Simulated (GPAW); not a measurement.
# AlNi3 (Fm-3m) in GPAW: settings compared

Aim: see how the results for AlNi3 move with the level of theory and the settings. Levels: PBEsol, PBEsol+D3. Tasks: relaxation of cell and atoms.

All numbers are computed with GPAW 26.7.0; they aren't measurements. Logs are shortened: lines on timing, memory, paths and dates and some standing lists are left out, and cuts for length are marked. The log counts tension as positive stress, the text compression.

## 1. Starting point

It takes space group Fm-3m (No. 225, cubic). The conventional cell has a = 5.604 Å, b = 5.604 Å, c = 5.604 Å, α = 90.00°, β = 90.00°, γ = 90.00°. Around Ni (site symmetry -43m) lie 4 Al at 2.43 Å and 4 Ni at 2.43 Å. Ni (site symmetry m-3m) has 8 Ni at 2.43 Å as nearest neighbours. Al (site symmetry m-3m) has 8 Ni at 2.43 Å as nearest neighbours.

The cell comes from a database or a generator and needn't be the stable form of this composition.

## 2. Relaxation of cell and atoms, PBEsol, collinear spin, ferromagnetic start

The input, run.py:

```python
from ase import Atoms
from ase.filters import FrechetCellFilter
from ase.io import write
from ase.optimize import BFGS
from gpaw import GPAW, PW, setup_paths

setup_paths.insert(0, '.')

atoms = Atoms(['Ni', 'Ni', 'Ni', 'Al'],
              cell=[[0.0, 2.8018887551, 2.8018887551],
                    [2.8018887551, 0.0, 2.8018887551],
                    [2.8018887551, 2.8018887551, 0.0]],
              scaled_positions=[[0.75, 0.75, 0.75],
                                [0.0, 0.0, 0.0],
                                [0.25, 0.25, 0.25],
                                [0.5, 0.5, 0.5]],
              pbc=True)
atoms.set_initial_magnetic_moments([1.0, 1.0, 1.0, 0.0])

calc = GPAW(mode=PW(600),
            xc='PBEsol',
            kpts={'size': (6, 6, 6), 'gamma': True},
            occupations={'name': 'fermi-dirac', 'width': 0.05},
            nbands=45,
            convergence={'density': 1e-05, 'forces': 0.0001},
            maxiter=150,
            txt='gpaw.txt')
atoms.calc = calc
opt = BFGS(FrechetCellFilter(atoms), trajectory='relax.traj', logfile='-')
done = opt.run(fmax=0.02, steps=60)
calc.write('gs.gpw')
write('result.traj', atoms)
print('Converged:', done)
print('Cell:', atoms.cell.cellpar().round(4))
print('Volume:', round(atoms.get_volume(), 4))
print(atoms.get_scaled_positions().round(5))
```

Potentials or basis: PAW data sets generated in the run's folder for this functional, pw.

Started as:

```bash
gpaw-setup -f PBEsol Al Ni
OMP_NUM_THREADS=1 python run.py
```

gpaw.txt:

```text
__  _  _
 | _ |_)|_||  |
 |__||  | ||/\| - 26.7.0

Input parameters:
  mode=PW(ecut=600.0),
  convergence={'density': 1e-05, 'forces': 0.0001},
  kpts=MonkhorstPack(size=(6, 6, 6), gamma=True),
  maxiter=150,
  nbands=45,
  occupations=Occupations(name='fermi-dirac', width=0.05),
  xc=XC(name='PBEsol')

Diagonalizing LCAO Hamiltonian
Converting LCAO to pw mode

                    Ni

                Al

           Ni

       Ni

Atoms  # Å, Bohr magnetons
|   | symbol |        x |        y |        z |    initial magnetic moments |
|---|--------|----------|----------|----------|-----------------------------|
| 0 |     Ni | 4.202833 | 4.202833 | 4.202833 | ( 0.0000,  0.0000,  1.0000) |
| 1 |     Ni | 0.000000 | 0.000000 | 0.000000 | ( 0.0000,  0.0000,  1.0000) |
| 2 |     Ni | 1.400944 | 1.400944 | 1.400944 | ( 0.0000,  0.0000,  1.0000) |
| 3 |     Al | 2.801889 | 2.801889 | 2.801889 | ( 0.0000,  0.0000,  0.0000) |

Unit cell  # Å
| periodic |        x |        y |        z |  lengths |    angles |
|----------|----------|----------|----------|----------|-----------|
|      yes | 0.000000 | 2.801889 | 2.801889 | 3.962469 | 60.000000 |
|      yes | 2.801889 | 0.000000 | 2.801889 | 3.962469 | 60.000000 |
|      yes | 2.801889 | 2.801889 | 0.000000 | 3.962469 | 60.000000 |

Number of symmetries: 48
Symmetry operations  # r_c * U_cc + t_c -> r_c
|    | kind |            matrix            |
|----|------|------------------------------|
|  0 |  σ   |  1, 0, 0,  1, 0,-1,  1,-1, 0 |
|  1 |  C2  |  1, 0, 0,  1,-1, 0,  1, 0,-1 |
|  2 |  E   |  1, 0, 0,  0, 1, 0,  0, 0, 1 |
|  3 |  σ   |  1, 0, 0,  0, 0, 1,  0, 1, 0 |
|  4 |  C4  |  1, 0,-1,  1, 0, 0,  1,-1, 0 |
|  5 |  S6  |  1, 0,-1,  1,-1, 0,  1, 0, 0 |
|  6 |  σ   |  1, 0,-1,  0, 1,-1,  0, 0,-1 |
|  7 |  C3  |  1, 0,-1,  0, 0,-1,  0, 1,-1 |
|  8 |  S6  |  1,-1, 0,  1, 0, 0,  1, 0,-1 |
|  9 |  C4  |  1,-1, 0,  1, 0,-1,  1, 0, 0 |
| 10 |  C3  |  1,-1, 0,  0,-1, 1,  0,-1, 0 |
| 11 |  σ   |  1,-1, 0,  0,-1, 0,  0,-1, 1 |
| 12 |  σ   |  0, 1, 0,  1, 0, 0,  0, 0, 1 |
| 13 |  C4  |  0, 1, 0,  0, 1,-1, -1, 1, 0 |
| 14 |  C3  |  0, 1, 0,  0, 0, 1,  1, 0, 0 |
| 15 |  S6  |  0, 1, 0, -1, 1, 0,  0, 1,-1 |
| 16 |  C2  |  0, 1,-1,  1, 0,-1,  0, 0,-1 |
| 17 |  σ   |  0, 1,-1,  0, 1, 0, -1, 1, 0 |
| 18 |  S4  |  0, 1,-1,  0, 0,-1,  1, 0,-1 |
| 19 |  C4  |  0, 1,-1, -1, 1, 0,  0, 1, 0 |
| 20 |  C3  |  0, 0, 1,  1, 0, 0,  0, 1, 0 |
| 21 |  σ   |  0, 0, 1,  0, 1, 0,  1, 0, 0 |
[... 233 lines left out ...]
No gap
No difference between direct/indirect transitions

Stress tensor  # eV/Ang^3
|         x |         y |         z |
|-----------|-----------|-----------|
| -0.008797 |  0.000000 |  0.000000 |
|  0.000000 | -0.008797 |  0.000000 |
|  0.000000 |  0.000000 | -0.008797 |

Forces  # eV/Ang
|        x |        y |       z |
|----------|----------|---------|
|  0.00000 | -0.00000 | 0.00000 |  # Ni   0
|  0.00000 | -0.00000 | 0.00000 |  # Ni   1
| -0.00000 |  0.00000 | 0.00000 |  # Ni   2
|  0.00000 |  0.00000 | 0.00000 |  # Al   3

Interpolating wave functions to new cell

                    Ni

                Al

           Ni

       Ni

Atoms  # Å, Bohr magnetons
|   | symbol |        x |         y |        z |    initial magnetic moments |
|---|--------|----------|-----------|----------|-----------------------------|
| 0 |     Ni | 4.204286 |  4.204286 | 4.204286 | ( 0.0000,  0.0000, -0.0000) |
| 1 |     Ni | 0.000000 | -0.000000 | 0.000000 | ( 0.0000,  0.0000, -0.0000) |
| 2 |     Ni | 1.401429 |  1.401429 | 1.401429 | ( 0.0000,  0.0000, -0.0000) |
| 3 |     Al | 2.802857 |  2.802857 | 2.802857 | ( 0.0000,  0.0000, -0.0000) |

Unit cell  # Å
| periodic |        x |         y |         z |  lengths |    angles |
|----------|----------|-----------|-----------|----------|-----------|
|      yes | 0.000000 |  2.802857 |  2.802857 | 3.963839 | 60.000000 |
|      yes | 2.802857 | -0.000000 |  2.802857 | 3.963839 | 60.000000 |
|      yes | 2.802857 |  2.802857 | -0.000000 | 3.963839 | 60.000000 |

Number of symmetries: 48
Symmetry operations  # r_c * U_cc + t_c -> r_c
|    | kind |            matrix            |
|----|------|------------------------------|
|  0 |  σ   |  1, 0, 0,  1, 0,-1,  1,-1, 0 |
|  1 |  C2  |  1, 0, 0,  1,-1, 0,  1, 0,-1 |
|  2 |  E   |  1, 0, 0,  0, 1, 0,  0, 0, 1 |
|  3 |  σ   |  1, 0, 0,  0, 0, 1,  0, 1, 0 |
|  4 |  C4  |  1, 0,-1,  1, 0, 0,  1,-1, 0 |
|  5 |  S6  |  1, 0,-1,  1,-1, 0,  1, 0, 0 |
|  6 |  σ   |  1, 0,-1,  0, 1,-1,  0, 0,-1 |
|  7 |  C3  |  1, 0,-1,  0, 0,-1,  0, 1,-1 |
|  8 |  S6  |  1,-1, 0,  1, 0, 0,  1, 0,-1 |
|  9 |  C4  |  1,-1, 0,  1, 0,-1,  1, 0, 0 |
| 10 |  C3  |  1,-1, 0,  0,-1, 1,  0,-1, 0 |
| 11 |  σ   |  1,-1, 0,  0,-1, 0,  0,-1, 1 |
| 12 |  σ   |  0, 1, 0,  1, 0, 0,  0, 0, 1 |
| 13 |  C4  |  0, 1, 0,  0, 1,-1, -1, 1, 0 |
| 14 |  C3  |  0, 1, 0,  0, 0, 1,  1, 0, 0 |
| 15 |  S6  |  0, 1, 0, -1, 1, 0,  0, 1,-1 |
| 16 |  C2  |  0, 1,-1,  1, 0,-1,  0, 0,-1 |
| 17 |  σ   |  0, 1,-1,  0, 1, 0, -1, 1, 0 |
| 18 |  S4  |  0, 1,-1,  0, 0,-1,  1, 0,-1 |
| 19 |  C4  |  0, 1,-1, -1, 1, 0,  0, 1, 0 |
| 20 |  C3  |  0, 0, 1,  1, 0, 0,  0, 1, 0 |
| 21 |  σ   |  0, 0, 1,  0, 1, 0,  1, 0, 0 |
[... 225 lines left out ...]
No gap
No difference between direct/indirect transitions

Stress tensor  # eV/Ang^3
|         x |         y |         z |
|-----------|-----------|-----------|
| -0.007449 |  0.000000 |  0.000000 |
|  0.000000 | -0.007449 |  0.000000 |
|  0.000000 |  0.000000 | -0.007449 |

Forces  # eV/Ang
|        x |        y |        z |
|----------|----------|----------|
|  0.00000 |  0.00000 | -0.00000 |  # Ni   0
|  0.00000 | -0.00000 | -0.00000 |  # Ni   1
| -0.00000 |  0.00000 |  0.00000 |  # Ni   2
| -0.00000 | -0.00000 | -0.00000 |  # Al   3

Interpolating wave functions to new cell

                    Ni

                Al

           Ni

       Ni

Atoms  # Å, Bohr magnetons
|   | symbol |         x |         y |        z |    initial magnetic moments |
|---|--------|-----------|-----------|----------|-----------------------------|
| 0 |     Ni |  4.212372 |  4.212372 | 4.212372 | ( 0.0000,  0.0000, -0.0000) |
| 1 |     Ni | -0.000000 | -0.000000 | 0.000000 | ( 0.0000,  0.0000, -0.0000) |
| 2 |     Ni |  1.404124 |  1.404124 | 1.404124 | ( 0.0000,  0.0000, -0.0000) |
| 3 |     Al |  2.808248 |  2.808248 | 2.808248 | ( 0.0000,  0.0000, -0.0000) |

Unit cell  # Å
| periodic |         x |         y |        z |  lengths |    angles |
|----------|-----------|-----------|----------|----------|-----------|
|      yes | -0.000000 |  2.808248 | 2.808248 | 3.971463 | 60.000000 |
|      yes |  2.808248 | -0.000000 | 2.808248 | 3.971463 | 60.000000 |
|      yes |  2.808248 |  2.808248 | 0.000000 | 3.971463 | 60.000000 |

Number of symmetries: 48
Symmetry operations  # r_c * U_cc + t_c -> r_c
|    | kind |            matrix            |
|----|------|------------------------------|
|  0 |  σ   |  1, 0, 0,  1, 0,-1,  1,-1, 0 |
|  1 |  C2  |  1, 0, 0,  1,-1, 0,  1, 0,-1 |
|  2 |  E   |  1, 0, 0,  0, 1, 0,  0, 0, 1 |
|  3 |  σ   |  1, 0, 0,  0, 0, 1,  0, 1, 0 |
|  4 |  C4  |  1, 0,-1,  1, 0, 0,  1,-1, 0 |
|  5 |  S6  |  1, 0,-1,  1,-1, 0,  1, 0, 0 |
|  6 |  σ   |  1, 0,-1,  0, 1,-1,  0, 0,-1 |
|  7 |  C3  |  1, 0,-1,  0, 0,-1,  0, 1,-1 |
|  8 |  S6  |  1,-1, 0,  1, 0, 0,  1, 0,-1 |
|  9 |  C4  |  1,-1, 0,  1, 0,-1,  1, 0, 0 |
| 10 |  C3  |  1,-1, 0,  0,-1, 1,  0,-1, 0 |
| 11 |  σ   |  1,-1, 0,  0,-1, 0,  0,-1, 1 |
| 12 |  σ   |  0, 1, 0,  1, 0, 0,  0, 0, 1 |
| 13 |  C4  |  0, 1, 0,  0, 1,-1, -1, 1, 0 |
| 14 |  C3  |  0, 1, 0,  0, 0, 1,  1, 0, 0 |
| 15 |  S6  |  0, 1, 0, -1, 1, 0,  0, 1,-1 |
| 16 |  C2  |  0, 1,-1,  1, 0,-1,  0, 0,-1 |
| 17 |  σ   |  0, 1,-1,  0, 1, 0, -1, 1, 0 |
| 18 |  S4  |  0, 1,-1,  0, 0,-1,  1, 0,-1 |
| 19 |  C4  |  0, 1,-1, -1, 1, 0,  0, 1, 0 |
| 20 |  C3  |  0, 0, 1,  1, 0, 0,  0, 1, 0 |
| 21 |  σ   |  0, 0, 1,  0, 1, 0,  1, 0, 0 |
[... 227 lines left out ...]
No gap
No difference between direct/indirect transitions

Stress tensor  # eV/Ang^3
|         x |         y |         z |
|-----------|-----------|-----------|
| -0.000022 | -0.000000 | -0.000000 |
| -0.000000 | -0.000022 | -0.000000 |
| -0.000000 | -0.000000 | -0.000022 |

Forces  # eV/Ang
|       x |        y |        z |
|---------|----------|----------|
| 0.00000 | -0.00000 | -0.00000 |  # Ni   0
| 0.00000 | -0.00000 | -0.00000 |  # Ni   1
| 0.00000 |  0.00000 | -0.00000 |  # Ni   2
| 0.00000 | -0.00000 | -0.00000 |  # Al   3

# Writing to gs.gpw (mode='')
```

It took 3.3 min on 1 thread of Arm Neoverse V1, shared host; peak memory 0.25 GiB.

Results:

```
Free energy                            : -29.4809 eV
Relaxed volume                         : 11.07 Å³/atom
Relaxed cell                           : a = 3.971 Å, b = 3.971 Å, c = 3.971 Å, α = 60.00°, β = 60.00°, γ = 60.00°
Space group after relaxing (to 0.05 Å) : Fm-3m (No. 225)
Energy gained by relaxing              : 0.3 meV/atom
Ionic steps                            : 3
Pressure after relaxing                : 0.0 GPa
Band gap on the k mesh                 : none (metal or under the smearing width)
Net moment                             : 0.00 μB per cell
```

Step by step:
| step | energy change (eV) | largest force (eV/Å) | pressure (GPa) | volume (Å³) |
| --- | --- | --- | --- | --- |
| 1 | 0.0000 | 0.0000 | 1.41 | 43.99 |
| 2 | -0.0004 | 0.0000 | 1.19 | 44.04 |
| 3 | -0.0013 | 0.0000 | 0.00 | 44.29 |

Final structure:
```cif
data_structure
_symmetry_space_group_name_H-M 'P 1'
_symmetry_Int_Tables_number 1
_cell_length_a 3.9715
_cell_length_b 3.9715
_cell_length_c 3.9715
_cell_angle_alpha 60.000
_cell_angle_beta 60.000
_cell_angle_gamma 60.000
_cell_volume 44.29
loop_
_atom_site_label
_atom_site_type_symbol
_atom_site_fract_x
_atom_site_fract_y
_atom_site_fract_z
_atom_site_occupancy
Ni1 Ni 0.75000 0.75000 0.75000 1
Ni2 Ni 0.00000 0.00000 0.00000 1
Ni3 Ni 0.25000 0.25000 0.25000 1
Al1 Al 0.50000 0.50000 0.50000 1
```

Levels at points of the mesh, in eV from the Fermi level:
Spin up:
| k point | band 21 | band 22 | band 23 | band 24 | band 25 | band 26 | band 27 | band 28 | band 29 | band 30 |
| --- | --- | --- | --- | --- | --- | --- | --- | --- | --- | --- |
| (0.00, 0.00, 0.00) | -0.86 | -0.51 | -0.51 | -0.48 | -0.48 | 5.45 | 5.45 | 5.45 | 5.97 | 5.97 |
| (0.50, 0.50, 0.00) | -1.25 | -1.00 | -0.71 | -0.54 | -0.33 | -0.30 | -0.30 | 0.00 | 4.29 | 4.76 |
| (0.50, 0.50, 0.50) | -1.71 | -0.60 | -0.60 | -0.43 | -0.43 | -0.09 | 4.32 | 4.32 | 4.86 | 4.86 |
Spin down:
```
           k point  band 21  band 22  band 23  band 24  band 25  band 26  band 27  band 28  band 29  band 30
(0.00, 0.00, 0.00)    -0.86    -0.51    -0.51    -0.48    -0.48     5.45     5.45     5.45     5.97     5.97
(0.50, 0.50, 0.00)    -1.25    -1.00    -0.71    -0.54    -0.33    -0.30    -0.30     0.00     4.29     4.76
(0.50, 0.50, 0.50)    -1.71    -0.60    -0.60    -0.43    -0.43    -0.09     4.32     4.32     4.86     4.86
```

Caveat: each step starts from the last one's moments, so a moment once lost doesn't come back; the stock nickel data set gives pressures a few GPa off other programs; the real-space grid changes only in steps as the cell moves.

## 3. Relaxation of cell and atoms, PBEsol+D3, collinear spin, ferromagnetic start

run.py, as its differences from that of step 2:

```diff
@@ -1,2 +1,3 @@
 from ase import Atoms
+from ase.calculators.mixing import SumCalculator
 from ase.filters import FrechetCellFilter
@@ -4,2 +5,3 @@
 from ase.optimize import BFGS
+from dftd3.ase import DFTD3
 from gpaw import GPAW, PW, setup_paths
@@ -27,3 +29,3 @@
             txt='gpaw.txt')
-atoms.calc = calc
+atoms.calc = SumCalculator([calc, DFTD3(method='pbesol', damping='d3zero')])
 opt = BFGS(FrechetCellFilter(atoms), trajectory='relax.traj', logfile='-')
```

Potentials or basis: PAW data sets generated in the run's folder for this functional, pw.

Started as:

```bash
gpaw-setup -f PBEsol Al Ni
OMP_NUM_THREADS=1 python run.py
```

It took 3.4 min on 1 thread of Arm Neoverse V1, shared host; peak memory 0.25 GiB.

The run converged. Its results:

```yaml
Free_energy: -30.6943 eV
Relaxed_volume: 10.76 Å³/atom
Relaxed_cell: a = 3.933 Å, b = 3.933 Å, c = 3.933 Å, α = 60.00°, β = 60.00°, γ = 60.00°
Space_group_after_relaxing_to_0.05_Å: Fm-3m (No. 225)
Energy_gained_by_relaxing: 3.3 meV/atom
Ionic_steps: 3
Pressure_after_relaxing: 0.1 GPa
Band_gap_on_the_k_mesh: none (metal or under the smearing width)
Net_moment: 0.00 μB per cell
Dispersion_energy_per_atom: -0.310 eV
```

Step by step:
| step | energy change (eV) | largest force (eV/Å) | pressure (GPa) | volume (Å³) |
| --- | --- | --- | --- | --- |
| 1 | 0.0000 | 0.0000 | -4.42 | 43.99 |
| 2 | -0.0037 | 0.0000 | -3.78 | 43.85 |
| 3 | -0.0133 | 0.0000 | 0.13 | 43.02 |

Final structure:
```
CELL_PARAMETERS angstrom
0.00000 2.78118 2.78118
2.78118 0.00000 2.78118
2.78118 2.78118 0.00000
ATOMIC_POSITIONS crystal
Ni 0.75000 0.75000 0.75000
Ni 0.00000 0.00000 0.00000
Ni 0.25000 0.25000 0.25000
Al 0.50000 0.50000 0.50000
```

Levels at points of the mesh, in eV from the Fermi level:
Spin up:
```csv
k point,band 23,band 24,band 25,band 26,band 27,band 28
"(0.00, 0.00, 0.00)",-0.53,-0.50,-0.50,5.54,5.54,5.54
"(0.50, 0.50, 0.00)",-0.74,-0.57,-0.34,-0.31,-0.31,0.01
"(0.50, 0.50, 0.50)",-0.63,-0.45,-0.45,-0.09,4.39,4.39
```
Spin down:
```
           k point  band 21  band 22  band 23  band 24  band 25  band 26  band 27  band 28  band 29  band 30
(0.00, 0.00, 0.00)    -0.90    -0.53    -0.53    -0.50    -0.50     5.54     5.54     5.54     6.12     6.12
(0.50, 0.50, 0.00)    -1.31    -1.04    -0.74    -0.57    -0.34    -0.31    -0.31     0.01     4.43     4.95
(0.50, 0.50, 0.50)    -1.78    -0.63    -0.63    -0.45    -0.45    -0.09     4.39     4.39     5.00     5.00
```

Caveat: each step starts from the last one's moments, so a moment once lost doesn't come back; the stock nickel data set gives pressures a few GPa off other programs; the real-space grid changes only in steps as the cell moves; pairwise dispersion overbinds metals, which lowers pressure and volume.
